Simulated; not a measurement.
Theory: DFT PBE, scalar-relativistic, plane waves, PAW. Settings: cutoff 420 eV, Γ-centred meshes spaced at most about 0.3 Å⁻¹, and about 0.25 Å⁻¹ or finer for metals (2π included), Gaussian smearing. No spin polarisation in the final relaxations.

All energies are static (0 K, no zero-point motion).

Two relaxed structures of Cu3Sn:

A.

```xyz
4
Lattice="0.0000 3.0838 3.0838 3.0838 0.0000 3.0838 3.0838 3.0838 0.0000" Properties=species:S:1:pos:R:3 pbc="T T T"
Cu    3.0838    3.0838    3.0838
Cu    4.6258    4.6258    4.6258
Cu    1.5419    1.5419    1.5419
Sn    0.0000    0.0000    0.0000
```

B.

```xyz
8
Lattice="4.3099 0.0000 0.0000 0.0000 5.5375 0.0000 0.0000 0.0000 4.9048" Properties=species:S:1:pos:R:3 pbc="T T T"
Cu    2.1549    0.0000    1.4372
Cu    0.0000    2.7687    3.4675
Cu    0.0000    1.3620    0.7510
Cu    0.0000    4.1755    0.7510
Cu    2.1549    4.1307    4.1538
Cu    2.1549    1.4067    4.1538
Sn    0.0000    0.0000    3.2028
Sn    2.1549    2.7687    1.7020
```

Problem. Which is lower in energy, and by how much?

Solution. B is lower, by 57 meV/atom. A has the BiF3 (D0_3) type, space group Fm-3m (No. 225), 14.7 Å³/atom and no gap on its mesh; B has Cu and Sn ordered on hcp sites, space group Pmmn (No. 59), 14.6 Å³/atom and no gap. Counting all near atoms (those within 1.25 times the shortest distance at each site; a plus sign parts nearer from farther groups), A has Cu 8+6, Sn 8+6 and B has Cu 12, Sn 12. Origin: A is a Materials Project cell, relaxed; B is a cell as deposited in COD, relaxed.

Cost: of two of the runs behind this (PBE cell relaxation; inputs of 4 to 8 atoms), the shorter needed 20 s of wall time and the longer 4.3 min, on one thread of Intel Xeon 6975P-C (Granite Rapids). Launch command: `dft run input.yaml --threads 1 --pin off --max-ram 2560MiB --backend cpu --events-out ev --progress --plain --runs-dir out`. The hosts were shared, so the times are rough. The program was a development build.
